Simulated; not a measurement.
# Sn2Pt (Fm-3m): a series of runs, part 2 of 2

Earlier steps stand in the parts before.

### 4 Single point, PBE

Input file input.yaml:

```yaml
crystal:
  lattice:
    - [0.0, 3.2125, 3.2125]
    - [3.2125, 0.0, 3.2125]
    - [3.2125, 3.2125, 0.0]
  atoms:
    - { symbol: Pt, position: [0.0, 0.0, 0.0] }
    - { symbol: Sn, position: [0.75, 0.75, 0.75] }
    - { symbol: Sn, position: [0.25, 0.25, 0.25] }
hamiltonian:
  xc: pbe
  pseudopotentials: { kind: paw }
kpoints:
  mp_grid: { grid: [7, 7, 7] }
scf:
  occupations: { method: gaussian, width: 0.015 }
output:
  forces: true
  stress: true
  eigenvalues: true
  write_density: true
  write_potential: true
  elf: true
  volumetric_format: npy
```

Potentials or basis: built-in PAW.

Run with:

```sh
dft run input.yaml --threads 2 --pin off --max-ram 5632MiB --backend cpu --events-out ev --progress --plain --runs-dir out
```

The program printed:

```text
Warning: RAYON_NUM_THREADS=2 ignored (pool sized by the plan → 2); use --threads N
Engine: dft, x86_64-unknown-linux-gnu
Pseudopotentials: kind: paw
Pseudopotential: Pt, paw, valence charge 18, recommended cutoff 420 eV (normal), Pt.paw
Pseudopotential: Sn, paw, valence charge 14, recommended cutoff 420 eV (normal), Sn.paw
Functional definition: PBE
[... 47 lines left out ...]
  E_closure    = 0.000000  (closes the sum)
  Σ components = -24572.678071   (vs F -24572.678071, Δ=0.00e0)
--- Forces (eV/Å), atoms counted from 1 ---
  atom   1  Pt    -0.00000000     0.00000000     0.00000000
  atom   2  Sn     0.00000000    -0.00000000     0.00000000
  atom   3  Sn     0.00000000    -0.00000000     0.00000000
  max |Σ_I F_I| component: 6.48e-17 eV/Å
--- Stress (GPa, compression-positive) ---
        6.466090      -0.000000       0.000000
       -0.000000       6.466090       0.000000
        0.000000      -0.000000       6.466090
  P = ⅓ Tr σ = 6.4661 GPa (64.661 kbar)
--- Band table (eV; the first three rows and the last of 20) ---
  k-point 0: bands = ["-84.3090", "-38.5548", "-38.5548", "-38.5548", "-7.3099", "-7.3099", "-7.2074", "-7.2074", "-7.2074", "-7.0638", "-7.0638", "-7.0638", "-6.9464", "-6.9464", "2.8175", "9.3215", "9.3215", "9.3215", "10.9953", "10.9953", "11.7774", "17.0704", "17.0704", "17.0704", "17.3878", "17.3878", "17.3878", "18.6520"]
  k-point 1: bands = ["-84.3090", "-38.5549", "-38.5548", "-38.5548", "-7.2922", "-7.2922", "-7.2045", "-7.1999", "-7.1999", "-7.0704", "-7.0704", "-7.0684", "-6.9650", "-6.9650", "3.0594", "8.6698", "9.4248", "9.4248", "10.9440", "10.9440", "12.4111", "14.7619", "16.0584", "16.0584", "17.5220", "17.7477", "17.7477", "18.6820"]
  k-point 2: bands = ["-84.3090", "-38.5551", "-38.5548", "-38.5548", "-7.2426", "-7.2426", "-7.1911", "-7.1792", "-7.1792", "-7.0893", "-7.0893", "-7.0862", "-7.0166", "-7.0166", "3.7579", "7.5637", "9.6482", "9.6482", "10.9003", "10.9003", "11.8718", "14.2896", "14.9102", "14.9102", "16.6712", "17.5880", "17.5880", "19.5721"]
  k-point 19: bands = ["-84.3089", "-38.5552", "-38.5551", "-38.5549", "-7.2283", "-7.2182", "-7.1945", "-7.1677", "-7.1335", "-7.1270", "-7.1049", "-7.0848", "-7.0476", "-7.0286", "6.3127", "6.4063", "8.5380", "9.3929", "10.5758", "10.7692", "11.0609", "11.3520", "12.5064", "15.9937", "17.5742", "18.9182", "20.2800", "20.6111"]
```

rho_z.tsv:

```text
# z_ang	rho[e/angstrom^3]
# format = dft-planar-average/11
# lattice	0.000000000	3.212500000	3.212500000
# lattice	3.212500000	0.000000000	3.212500000
# lattice	3.212500000	3.212500000	0.000000000
# sites	3
# site	78	0.000000000	0.000000000	0.000000000
# site	50	4.818750000	4.818750000	4.818750000
# site	50	1.606250000	1.606250000	1.606250000
0.000000	1.056210e0
0.141974	1.039637e0
0.283948	9.944853e-1
0.425921	9.352998e-1
0.567895	8.849296e-1
0.709869	8.631404e-1
[... 24 lines left out ...]
4.259214	9.944853e-1
4.401187	1.039637e0
```

v_z.tsv:

```text
# z_ang	v_es[eV]	v_tot[eV]
# format = dft-planar-average/11
# xc	pbe
# density_cutoff_ev	1680
# datasets	Pt=:simpson_from_first_knot:soft	Sn=:simpson_from_first_knot:soft
# lattice	0.000000000	3.212500000	3.212500000
# lattice	3.212500000	0.000000000	3.212500000
# lattice	3.212500000	3.212500000	0.000000000
# sites	3
# site	78	0.000000000	0.000000000	0.000000000
# site	50	4.818750000	4.818750000	4.818750000
# site	50	1.606250000	1.606250000	1.606250000
0.000000	2.285569e0	-1.063646e1
0.141974	2.451666e0	-1.046964e1
0.283948	3.005653e0	-9.914783e0
0.425921	4.072176e0	-8.840413e0
0.567895	5.677564e0	-7.195984e0
0.709869	7.657168e0	-5.118584e0
[... 24 lines left out ...]
4.259214	3.005653e0	-9.914783e0
4.401187	2.451666e0	-1.046964e1
```

Run time: 0.68 s. Hardware: 2 threads of AMD EPYC 9R45 (Zen 5), shared host; peak memory 0.39 GiB.

Results:

```
Free energy            : -24572.6781 eV
Pressure               : 6.5 GPa
Band gap on the k mesh : none (metal or under the smearing width)
```

Levels at points of the mesh, in eV from the Fermi level:
| k point | band 20 | band 21 | band 22 | band 23 | band 24 | band 25 | band 26 | band 27 |
| --- | --- | --- | --- | --- | --- | --- | --- | --- |
| (0.00, 0.00, 0.00) | -3.76 | -2.98 | 2.32 | 2.32 | 2.32 | 2.63 | 2.63 | 2.63 |

### 5 Single point, PBE

Edit input.yaml of step 4 so:

```diff
@@ -15,3 +15,3 @@
 scf:
-  occupations: { method: gaussian, width: 0.015 }
+  occupations: { method: gaussian, width: 0.016 }
 output:
@@ -20,5 +20 @@
   eigenvalues: true
-  write_density: true
-  write_potential: true
-  elf: true
-  volumetric_format: npy
```

Potentials or basis: built-in PAW.

Run with:

```sh
dft run input.yaml --threads 2 --pin off --max-ram 5632MiB --backend cpu --events-out ev --progress --plain --runs-dir out
```

The program printed:

```text
Warning: RAYON_NUM_THREADS=2 ignored (pool sized by the plan → 2); use --threads N
[... 6 set-up lines as earlier in the session ...]
[... 46 lines left out ...]
  E_closure    = -0.000000  (closes the sum)
  Σ components = -24572.678081   (vs F -24572.678081, Δ=0.00e0)
--- Forces (eV/Å), atoms counted from 1 ---
  atom   1  Pt    -0.00000000     0.00000000     0.00000000
  atom   2  Sn     0.00000000     0.00000000    -0.00000000
  atom   3  Sn     0.00000000     0.00000000     0.00000000
  max |Σ_I F_I| component: 9.25e-17 eV/Å
--- Stress (GPa, compression-positive) ---
        6.466090      -0.000000      -0.000000
       -0.000000       6.466090      -0.000000
        0.000000      -0.000000       6.466090
  P = ⅓ Tr σ = 6.4661 GPa (64.661 kbar)
--- Band table (eV; the first three rows and the last of 20) ---
  k-point 0: bands = ["-84.3089", "-38.5548", "-38.5548", "-38.5548", "-7.3100", "-7.3100", "-7.2074", "-7.2074", "-7.2074", "-7.0638", "-7.0638", "-7.0638", "-6.9465", "-6.9465", "2.8175", "9.3215", "9.3215", "9.3215", "10.9953", "10.9953", "11.7774", "17.0704", "17.0704", "17.0704", "17.3878", "17.3878", "17.3878", "18.6520"]
  k-point 1: bands = ["-84.3089", "-38.5549", "-38.5548", "-38.5548", "-7.2922", "-7.2922", "-7.2046", "-7.1999", "-7.1999", "-7.0705", "-7.0705", "-7.0685", "-6.9651", "-6.9651", "3.0594", "8.6698", "9.4248", "9.4248", "10.9440", "10.9440", "12.4111", "14.7619", "16.0584", "16.0584", "17.5219", "17.7476", "17.7476", "18.6820"]
  k-point 2: bands = ["-84.3089", "-38.5551", "-38.5548", "-38.5548", "-7.2426", "-7.2426", "-7.1911", "-7.1793", "-7.1793", "-7.0893", "-7.0893", "-7.0862", "-7.0166", "-7.0166", "3.7579", "7.5637", "9.6482", "9.6482", "10.9003", "10.9003", "11.8718", "14.2896", "14.9102", "14.9102", "16.6712", "17.5880", "17.5880", "19.5721"]
  k-point 19: bands = ["-84.3089", "-38.5552", "-38.5551", "-38.5549", "-7.2283", "-7.2182", "-7.1945", "-7.1677", "-7.1335", "-7.1270", "-7.1049", "-7.0849", "-7.0476", "-7.0287", "6.3127", "6.4063", "8.5380", "9.3929", "10.5758", "10.7692", "11.0609", "11.3520", "12.5064", "15.9937", "17.5742", "18.9182", "20.2800", "20.6111"]
```

Wall time 0.5 s (2 threads of AMD EPYC 9R45 (Zen 5), shared host); peak memory 0.38 GiB.

What came out:

```yaml
Free_energy: -24572.6781 eV
Pressure: 6.5 GPa
Band_gap_on_the_k_mesh: none (metal or under the smearing width)
```

Spin-orbit coupling is left out, which matters for the levels of Pt.

### 6 Single point, PBE

Edit input.yaml of step 5 so:

```diff
@@ -15,3 +15,3 @@
 scf:
-  occupations: { method: gaussian, width: 0.016 }
+  occupations: { method: gaussian, width: 0.017 }
 output:
```

Potentials or basis: built-in PAW.

Run with:

```sh
dft run input.yaml --threads 2 --pin off --max-ram 5632MiB --backend cpu --events-out ev --progress --plain --runs-dir out
```

Run time: 0.54 s. Hardware: 2 threads of AMD EPYC 9R45 (Zen 5), shared host; peak memory 0.39 GiB.

It converged, with:

- Free energy: -24572.6781 eV
- Pressure: 6.5 GPa
- Band gap on the k mesh: none (metal or under the smearing width)

Levels at points of the mesh, in eV from the Fermi level:
```csv
k point,band 20,band 21,band 22,band 23,band 24,band 25,band 26,band 27
"(0.00, 0.00, 0.00)",-3.76,-2.98,2.32,2.32,2.32,2.63,2.63,2.63
```

Spin-orbit coupling is left out, which matters for the levels of Pt.

### 7 The runs side by side

| smearing | gap on the mesh (eV) | pressure (GPa) |
| --- | --- | --- |
| gaussian 0.013 eV | none | 6.5 |
| gaussian 0.014 eV | none | 6.5 |
| gaussian 0.015 eV | none | 6.5 |
| gaussian 0.016 eV | none | 6.5 |
| gaussian 0.017 eV | none | 6.5 |

Alike in all rows: task single point; level PBE; potentials or basis built-in PAW; no spin polarisation; cell as given; k mesh 7 × 7 × 7; cutoff (eV) 420.

Every run on the cell as given and a fine mesh finds a metal.

Absolute energies hang on the potentials; compare differences alone.
